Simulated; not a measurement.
CuCl

Method: r²SCAN, scalar-relativistic; no spin polarisation; PAW, 500 eV, Γ-centred 12×12×12 mesh, 0.05 eV Gaussian smearing; PAW files: the program's generated set soft_2.

```xyz
2
Lattice="0.0000 2.6782 2.6782 2.6782 0.0000 2.6782 2.6782 2.6782 0.0000" Properties=species:S:1:pos:R:3 pbc="T T T"
Cu    0.0000    0.0000    0.0000
Cl    4.0174    4.0174    4.0174
```

The chain of runs began from a cell as deposited in COD, expanded in volume.

**Question.** Which orbitals make up the states within about 0.6 eV of each band edge?

**Answer.** Valence edge: Cu 3d 78 %, Cl 3p 21 %. Conduction edge: Cu 4s 70 %, Cl 3s 21 %. Shares are among the projected shells; the gap is 0.97 eV.

Density of states (tetrahedra, averaged over 0.5 eV; states/eV per cell of 2 atoms; energy in eV from the Fermi level; projections on Löwdin-orthogonalised atomic orbitals, summed over sites):

```tsv
E	total	Cu 3d	Cl 3p	Cu 4s	Cl 3s
-6.60	1.4	0.1	1.2	0.1	0.0
-6.10	4.6	0.6	3.9	0.0	0.0
-5.60	2.6	0.5	2.0	0.0	0.0
-5.10	0.0	0.0	0.0	0.0	0.0
-4.60	0.0	0.0	0.0	0.0	0.0
-4.10	0.0	0.0	0.0	0.0	0.0
-3.60	0.0	0.0	0.0	0.0	0.0
-3.10	0.0	0.0	0.0	0.0	0.0
-2.60	0.0	0.0	0.0	0.0	0.0
-2.10	9.6	9.4	0.1	0.0	0.0
-1.60	5.0	4.5	0.3	0.0	0.0
-1.10	4.6	3.8	0.7	0.0	0.0
-0.60	0.8	0.6	0.2	0.0	0.0
-0.10	0.0	0.0	0.0	0.0	0.0
0.40	0.0	0.0	0.0	0.0	0.0
0.90	0.0	0.0	0.0	0.0	0.0
1.40	0.1	0.0	0.0	0.1	0.0
1.90	0.1	0.0	0.0	0.1	0.0
2.40	0.2	0.0	0.0	0.2	0.0
2.90	0.5	0.0	0.1	0.3	0.0
3.40	1.0	0.0	0.1	0.4	0.0
3.90	1.1	0.0	0.1	0.4	0.0
```

Formal charges Cu⁺, Cl⁻ balance and leave closed shells on every ion, so a band insulator is expected, and the gap is 0.97 eV.

Semilocal functionals underestimate band gaps, commonly by a third or more.

Cost: the r2SCAN single point behind this (2 atoms in its input) needed 7.7 s of wall time on 4 threads of Intel Xeon 6975P-C (Granite Rapids), with a peak memory of 0.57 GiB. Command: `dft run input.yaml --threads 4 --pin off --max-ram 7168MiB --backend cpu --events-out ev --progress --plain --runs-dir out`. The host was shared, so the time is rough. The program was a development build.
